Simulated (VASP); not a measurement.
# MgSi (P4/mmm) in VASP: further runs, part 2 of 3

VASP 6.6.1. Earlier steps stand in the parts before.

### Step 3. Single point, PBE (atoms moved at random, drawn with an rms of 0.05 Å)

File INCAR:

```
  ALGO = Normal
  EDIFF = 1E-7
  ENCUT = 520
  GGA = PE
  ISIF = 2
  ISMEAR = -1
  LASPH = T
  LCHARG = F
  LREAL = F
  LWAVE = F
  NBANDS = 10
  NELM = 80
  PREC = Accurate
  SIGMA = 0.05
```

File KPOINTS:

```
k-points
0
Gamma
  9 9 7
```

File POSCAR:

```
MgSi
1.0
    2.9083940000      0.0000000000      0.0000000000
    0.0000000000      2.9083940000      0.0000000000
    0.0000000000      0.0000000000      4.1034270000
Si Mg
1 1
Direct
    0.5064680000      0.4804430000      0.4881030000
   -0.0043900000      0.0080500000      0.0030820000
```

Potentials or basis: VASP PAW PBE potentials, release 64 (Si, Mg).

Run with:

```bash
cat potpaw_PBE.64/Si/POTCAR potpaw_PBE.64/Mg/POTCAR > POTCAR
mpirun -np 1 vasp_std > vasp.out
```

OUTCAR:

```text
EDIFF = 1E-7
   ENCUT = 520
   GGA = PE
   ISIF = 2
   ISMEAR = -1
   LASPH = T
   LREAL = F
   NELM = 80
   PREC = Accurate

 ion  position               nearest neighbor table
   1  0.506  0.480  0.488-   2 2.81   2 2.84   2 2.89   2 2.89   2 2.92   2 2.93   2 2.97   2 3.00

   2  0.996  0.008  0.003-   1 2.81   1 2.84   1 2.89   1 2.89   1 2.92   1 2.93   1 2.97   1 3.00

  LATTYP: Found a simple tetragonal cell.
 ALAT       =     2.9083940000
 C/A-ratio  =     1.4108910278

  Lattice vectors:

 A1 = (   2.9083940000,   0.0000000000,   0.0000000000)
 A2 = (   0.0000000000,   2.9083940000,   0.0000000000)
 A3 = (   0.0000000000,   0.0000000000,   4.1034270000)

Analysis of symmetry for initial positions (statically):
=====================================================================
 Subroutine PRICEL returns:
 Original cell was already a primitive cell.

 Routine SETGRP: Setting up the symmetry group for a
 simple tetragonal supercell.

 Subroutine GETGRP returns: Found  1 space group operations
 (whereof  1 operations were pure point group operations)
 out of a pool of 16 trial point group operations.

The static configuration has the point symmetry C_1 .

Analysis of symmetry for dynamics (positions and initial velocities):
=====================================================================
 Subroutine PRICEL returns:
 Original cell was already a primitive cell.

 Routine SETGRP: Setting up the symmetry group for a
 simple tetragonal supercell.

 Subroutine GETGRP returns: Found  1 space group operations
 (whereof  1 operations were pure point group operations)
 out of a pool of 16 trial point group operations.

The dynamic configuration has the point symmetry C_1 .

 Subroutine INISYM returns: Found  1 space group operations
 (whereof  1 operations are pure point group operations),
 and found     1 'primitive' translations

----------------------------------------------------------------------------------------

                                     Primitive cell

  volume of cell :      34.7099

  direct lattice vectors                    reciprocal lattice vectors
     2.908394000  0.000000000  0.000000000     0.343832369  0.000000000  0.000000000
     0.000000000  2.908394000  0.000000000     0.000000000  0.343832369  0.000000000
     0.000000000  0.000000000  4.103427000     0.000000000  0.000000000  0.243698743

  length of vectors
     2.908394000  2.908394000  4.103427000     0.343832369  0.343832369  0.243698743

  position of ions in fractional coordinates (direct lattice)
     0.506468000  0.480443000  0.488103000
     0.995610000  0.008050000  0.003082000

  ion indices of the primitive-cell ions
   primitive index   ion index
                 1           1
                 2           2

----------------------------------------------------------------------------------------

 KPOINTS: k-points

Automatic generation of k-mesh.
 Grid dimensions read from file:
 generate k-points for:    9    9    7

 Generating k-lattice:

  Cartesian coordinates                     Fractional coordinates (reciprocal lattice)
     0.038203597  0.000000000  0.000000000     0.111111111  0.000000000  0.000000000
     0.000000000  0.038203597  0.000000000     0.000000000  0.111111111  0.000000000
     0.000000000  0.000000000  0.034814106     0.000000000  0.000000000  0.142857143

  Length of vectors
     0.038203597  0.038203597  0.034814106

  Shift w.r.t. Gamma in fractional coordinates (k-lattice)
     0.000000000  0.000000000  0.000000000

 Subroutine IBZKPT returns following result:
 ===========================================

 Found    284 irreducible k-points:

 Following reciprocal coordinates:
            Coordinates               Weight
  0.000000  0.000000  0.000000      1.000000
  0.111111  0.000000  0.000000      2.000000
  0.000000  0.111111  0.000000      2.000000
  0.222222  0.000000  0.000000      2.000000
  0.000000  0.222222  0.000000      2.000000
  0.333333  0.000000  0.000000      2.000000
[... 16 lines left out ...]
  0.111111  0.444444  0.000000      2.000000
  0.222222  0.222222  0.000000      2.000000
 [... further k-points ...]
   k-points           NKPTS =    284   k-points in BZ     NKDIM =    284   number of bands    NBANDS=     10
   number of dos      NEDOS =    301   number of ions     NIONS =      2
   total plane-waves  NPLWV =  18432
   dimension x,y,z NGX =    24 NGY =   24 NGZ =   32
   dimension x,y,z NGXF=    48 NGYF=   48 NGZF=   64
   ions per type =               1   1
   NGX,Y,Z   is equivalent  to a cutoff of  13.72, 13.72, 12.96 a.u.
   NGXF,Y,Z  is equivalent  to a cutoff of  27.44, 27.44, 25.93 a.u.
 SYSTEM =  unknown system
   PREC   = accura    normal or accurate (medium, high low for compatibility)
   ISTART =      0    job   : 0-new  1-cont  2-samecut
   ICHARG =      2    charge: 1-file 2-atom 10-const
   ISPIN  =      1    spin polarized calculation?
   LNONCOLLINEAR =      F non collinear calculations
   LSORBIT =      F    spin-orbit coupling
   LASPH  =      T    aspherical Exc in radial PAW
   ENCUT  =  520.0 eV  38.22 Ry    6.18 a.u.   5.41  5.41  7.63*2*pi/ulx,y,z
   NELM   =     80;   NELMIN=  2; NELMDL= -5     # of ELM steps
   EDIFF  = 0.1E-06   stopping-criterion for ELM
   LREAL  =      F    real-space projection
   EDIFFG = 0.1E-05   stopping-criterion for IOM
   NSW    =      0    number of steps for IOM
   IBRION =     -1    ionic relax: 0-MD 1-quasi-New 2-CG
   NFREE  =      0    steps in history (QN), initial steepest desc. (CG)
   ISIF   =      2    stress and relaxation
   ISYM   =      2    0-nonsym 1-usesym 2-fastsym
   POTIM  = 0.5000    time-step for ionic-motion
   TEBEG  =    0.0;   TEEND  =   0.0 temperature during run
   PSTRESS=    0.0 pullay stress
   NELECT =       6.0000    total number of electrons
   NUPDOWN=      -1.0000    fix difference up-down
   EMIN   =  10.00;   EMAX   =-10.00  energy-range for DOS
   EFERMI =   0.00;   METHOD = LEGACY
   ISMEAR =    -1;   SIGMA  =   0.05  broadening in eV -4-tet -1-fermi 0-gaus
   EFERMI_NEDOS =   21; number of points for ismear=-14 and -15
   IALGO  =     38    algorithm
   IMIX   =      4    mixing-type and parameters
     AMIX     =   0.40;   BMIX     =  1.00
     AMIX_MAG =   1.60;   BMIX_MAG =  1.00
  volume/ion in A,a.u.               =      17.35       117.12
  Fermi-wavevector in a.u.,A,eV,Ry     =   0.911957  1.723348 11.315488  0.831665
  Thomas-Fermi vector in A             =   2.036296
   LORBIT       =      0    0 simple, 1 ext, 2 COOP (PROOUT), +10 PAW based schemes
   GGA     = PE    functional components
   LHFCALC =     F    Hartree Fock is set to
   AEXX    =    0.0000 exact exchange contribution
   IVDW    =     0    specifies the selected vdW correction
   LEPSILON=     F    determine dielectric tensor
   LRPA    =     F    only Hartree local field effects (RPA)
 non-spin polarized calculation
  energy-cutoff  :      520.00
  volume of cell :       34.71
 maximum number of plane-waves:       950
 NGX is ok and might be reduce to    24
   NGX = 11   NGY = 11   NGZ = 15

 number of electron       6.0000000 magnetization

 Free energy of the ion-electron system (eV)
  ---------------------------------------------------
  ext. energy  EPLUGINS =         0.00000000
  ---------------------------------------------------
  free energy    TOTEN  =        -6.69090031 eV

  energy without entropy =       -6.68363365  energy(sigma->0) =       -6.68726698

 E-fermi :   6.0214     XC(G=0):  -9.9010

 val. band max:        6.0054123179   @ k =   0.4444   0.1111   0.0000
 cond. band min:       6.0243924320   @ k =   0.2222   0.0000   0.0000
 fundamental gap:      0.0189801141
 Fermi energy:         6.0213527586

 k-point     1 :       0.0000    0.0000    0.0000
  band No.  band energies     occupation
      1      -5.1089      2.00000
      2       3.3132      2.00000
      3       5.1642      2.00000
      4      10.4964      0.00000
      5      10.5022      0.00000
      6      11.5805      0.00000
      7      14.4772      0.00000
      8      18.6205      0.00000
      9      18.6401      0.00000
     10      19.0537      0.00000
[... 287 lines left out ...]
 k-point    24 :       0.2222    0.2222    0.0000
  band No.  band energies     occupation
      1      -3.4646      2.00000
      2       4.7655      2.00000
      3       5.5278      1.99990
      4       6.4162      0.00074
      5       6.9440      0.00000
      6      14.1015      0.00000
      7      14.3357      0.00000
      8      14.5534      0.00000
      9      15.4277      0.00000
     10      17.4315      0.00000

 [... further k-points ...]
[... 5 lines left out ...]
  --------------------------------------------------------------------------------------
  -------------------------------------------------------------------------------------
  Total        0.4901761      0.4822999     -0.8882782     -0.0158040      0.0597440     -0.0238220
  in kB       22.6260926     22.2625310    -41.0021293     -0.7295003      2.7577277     -1.0996020
  external PRESSURE =       1.2954981 kB  Pullay stress =       0.0000000 kB

 VOLUME and BASIS-vectors are now :
 -----------------------------------------------------------------------------
  energy-cutoff  :      520.00
  volume of cell :       34.71
      direct lattice vectors                 reciprocal lattice vectors
     2.908394000  0.000000000  0.000000000     0.343832369  0.000000000  0.000000000
     0.000000000  2.908394000  0.000000000     0.000000000  0.343832369  0.000000000
     0.000000000  0.000000000  4.103427000     0.000000000  0.000000000  0.243698743

 POSITION                                       TOTAL-FORCE (eV/Angst)
 -----------------------------------------------------------------------------------
      1.47301      1.39732      2.00290        -0.055422      0.138727      0.231721
      2.89563      0.02341      0.01265         0.055422     -0.138727     -0.231721
 -----------------------------------------------------------------------------------
    total drift:                               -0.000006      0.000070      0.000040

  FREE ENERGIE OF THE ION-ELECTRON SYSTEM (eV)
  ---------------------------------------------------
  free  energy   TOTEN  =        -6.6909003061 eV

  energy  without entropy=       -6.6836336511  energy(sigma->0) =       -6.68726698
```

OSZICAR:

```text
N       E                     dE             d eps       ncg     rms          rms(c)
DAV:   1     0.338324475801E+01    0.33832E+01   -0.25313E+03  5888   0.467E+02
DAV:   2    -0.654755512526E+01   -0.99308E+01   -0.95306E+01  7258   0.604E+01
DAV:   3    -0.682132720576E+01   -0.27377E+00   -0.27001E+00  7222   0.837E+00
DAV:   4    -0.682265336578E+01   -0.13262E-02   -0.13259E-02  6984   0.654E-01
DAV:   5    -0.682266051449E+01   -0.71487E-05   -0.71487E-05  6900   0.467E-02    0.244E+00
DAV:   6    -0.671907781757E+01    0.10358E+00   -0.13873E-01  6116   0.123E+00    0.143E+00
DAV:   7    -0.669378647034E+01    0.25291E-01   -0.51375E-02  6618   0.841E-01    0.428E-01
DAV:   8    -0.669095493617E+01    0.28315E-02   -0.39078E-03  6258   0.300E-01    0.105E-01
DAV:   9    -0.669090516414E+01    0.49772E-04   -0.16630E-04  6604   0.693E-02    0.698E-02
DAV:  10    -0.669090187486E+01    0.32893E-05   -0.16807E-05  6562   0.174E-02    0.778E-03
DAV:  11    -0.669090023752E+01    0.16373E-05   -0.21742E-06  6628   0.660E-03    0.432E-03
DAV:  12    -0.669090030606E+01   -0.68545E-07   -0.23985E-07  6208   0.212E-03
   1 F= -.66909003E+01 E0= -.66872670E+01  d E =-.726665E-02
```

stdout:

```text
POSCAR found type information on POSCAR SiMg
 POSCAR found :  2 types and       2 ions
 scaLAPACK will be used
 LDA part: xc-table for (Slater+PW92), standard interpolation
 POSCAR, INCAR and KPOINTS ok, starting setup
 FFT: planning ... GRIDC
 FFT: planning ... GRID_SOFT
 FFT: planning ... GRID
 WAVECAR not read
 entering main loop
```

Run time: 55 s. Hardware: 1 thread of Intel Xeon Platinum 8488C (Sapphire Rapids), shared host; peak memory 0.23 GiB.

What came out:

* Free energy: -6.6909 eV
* Pressure: 0.1 GPa
* Largest force: 0.276 eV/Å
* Band gap on the k mesh: none (metal or under the smearing width)

Forces in eV/Å, atoms in the order of the input:
```
Si  -0.055  0.139  0.232
Mg   0.055 -0.139 -0.232
```

Stress tensor (GPa, compression positive):
```
 2.26 -0.07 -0.11
-0.07  2.23  0.28
-0.11  0.28 -4.10
```

### Step 4. Single point, PBEsol

File INCAR:

```
PREC = Accurate
ENCUT = 520
EDIFF = 1E-7
ISMEAR = -1
SIGMA = 0.05
LREAL = False
LASPH = True
NELM = 60
ALGO = Normal
ISIF = 2
LWAVE = False
LCHARG = False
GGA = PS
NBANDS = 10
```

File KPOINTS:

```
Automatic mesh
0
Gamma
  9 9 7
```

File POSCAR:

```
MgSi
1.0
    2.9083940000      0.0000000000      0.0000000000
    0.0000000000      2.9083940000      0.0000000000
    0.0000000000      0.0000000000      4.1034270000
Si Mg
1 1
Direct
    0.5000000000      0.5000000000      0.5000000000
    0.0000000000      0.0000000000      0.0000000000
```

Run with:

```bash
cat potpaw_PBE.64/Si/POTCAR potpaw_PBE.64/Mg/POTCAR > POTCAR
mpirun -np 1 vasp_std > vasp.out
```

It took 10 s on 1 thread of Intel Xeon Platinum 8259CL at 2.50GHz (Skylake/Cascade Lake), shared host; peak memory 0.16 GiB.

It converged, with:

```yaml
Free_energy: -7.3350 eV
Pressure: -1.5 GPa
Band_gap_on_the_k_mesh: none (metal or under the smearing width)
```

Stress tensor (GPa, compression positive):
```
 0.55  0.00  0.00
 0.00  0.55  0.00
 0.00  0.00 -5.72
```

Levels at points of the mesh, in eV from the Fermi level:
```
           k point  band 1  band 2  band 3  band 4  band 5  band 6
(0.00, 0.00, 0.00)  -11.13   -2.71   -0.88    4.48    4.48    5.55
```

Caveat: the PAW data sets were made with another functional, which shifts forces and pressure a little.

(Continued in part 3 of 3.)
